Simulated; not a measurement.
**TiRh and its competing phases**

Method: DFT PBE, scalar-relativistic, plane waves, PAW. All cells share a 420 eV cutoff and Γ-centred k meshes spaced at most about 0.3 Å⁻¹ (about 0.25 or finer for metals, 2π included). No spin polarisation.

The zero of energy is the elements' standard structures at the same level; no fitted shifts are applied.

Temperature and zero-point effects are left out. For metals, differences of a few meV/atom aren't resolved.

The competitors are the elements and 4 reference phases of this chemical system (from databases or known types: Ti2Rh, Ti3Rh5, TiRh, TiRh3), relaxed at the same level; other known phases may be missing.

The candidate was reached from: a relaxed cell, shaken at random and relaxed again.

```cif
data_structure
_symmetry_space_group_name_H-M 'P4/mmm'
_symmetry_Int_Tables_number 123
_cell_length_a 3.1822
_cell_length_b 3.1822
_cell_length_c 2.9684
_cell_angle_alpha 90.000
_cell_angle_beta 90.000
_cell_angle_gamma 90.000
_cell_volume 30.06
loop_
_atom_site_label
_atom_site_type_symbol
_atom_site_symmetry_multiplicity
_atom_site_Wyckoff_symbol
_atom_site_fract_x
_atom_site_fract_y
_atom_site_fract_z
_atom_site_occupancy
Ti1 Ti 1 d 0.50000 0.50000 0.50000 1
Rh1 Rh 1 a 0.00000 0.00000 0.00000 1
```

Task: Where does it stand against these competitors?

Result: Not the lowest form: another structure of the same formula lies lower. Its formation energy is -0.728 eV/atom. The lowest competing phase at this composition is this:

```tsv
phase	space group	source	share of atoms	ΔE_f (eV/atom)
TiRh	P4/mmm (No. 123)	Materials Project	1.0000	-0.740
```

The candidate lies 12 meV/atom above this phase. The guess has relaxed into a known cell: it matches a COD cell. Such a margin is small enough for a metastable phase. Checks: no imaginary mode at Γ (other wave vectors untested). Shaken at random and relaxed again it fell by 26 meV/atom, so it probably isn't a firm minimum. It has the tetragonally distorted caesium chloride type.
